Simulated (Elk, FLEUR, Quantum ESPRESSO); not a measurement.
**SrO: energy against volume and a worked fit**

Symmetry: Fm-3m, No. 225, cubic system. The conventional cell has a = 5.133 Å, b = 5.133 Å, c = 5.133 Å, α = 90.00°, β = 90.00°, γ = 90.00°. Sr (site symmetry m-3m) is surrounded by 6 O at 2.57 Å. Around O (site symmetry m-3m) lie 6 Sr at 2.57 Å.

The cell was scaled at fixed shape and fractions and run with Elk, all-electron APW+lo, large basis; LDA, k mesh 9 × 9 × 9 on the cell of 2 atoms, fermi-dirac occupations of 0.05 eV, no spin polarisation, no spin-orbit coupling. Energies are those that the program minimises, any entropy of the smearing included.

```tsv
V (Å³/atom)	energy over the lowest row (meV/atom)
15.8873	2.45
16.2253	0.00
16.5634	?
16.9014	8.37
17.2394	18.27
17.5774	31.38
17.9155	47.43
```

Task: Fit the third-order Birch-Murnaghan form, give V0, B0 and B′, and predict the energy left open.

Result: With y = (V0/V)^(2/3), E = E0 + (9 V0 B0/16) [(y - 1)³ B′ + (y - 1)² (6 - 4y)]. Least squares through the rows shown give V0 = 16.2302 Å³/atom, E0 = 0.00 meV, B0 = 104.2 GPa (1 eV/Å³ = 160.218 GPa) and B′ = 4.53, with a largest miss of 0.01 meV. At V = 16.5634 the form with these constants gives 2.14 meV; the run gave 2.14 meV an atom. Other set-ups at this level, from all their volumes (Å³/atom, GPa): FLEUR, all-electron, FLAPW: V0 16.226, B0 105.2; Quantum ESPRESSO, PseudoDojo 0.4.1 SR LDA standard: V0 16.204, B0 104.7. Measured volume: 17.18 Å³/atom at 298.15 K (a printed reference work), so the fit lies -5.5 % from it. The runs are for a static lattice.

Wall-clock times with 2 atoms in the input, where recorded: LDA equation of state in Quantum ESPRESSO, 3.3 min on one thread of Intel Xeon Platinum 8259CL (Skylake/Cascade Lake). Each time covers all that its run computed. The hosts were shared with other jobs. The version of Quantum ESPRESSO was 7.5.
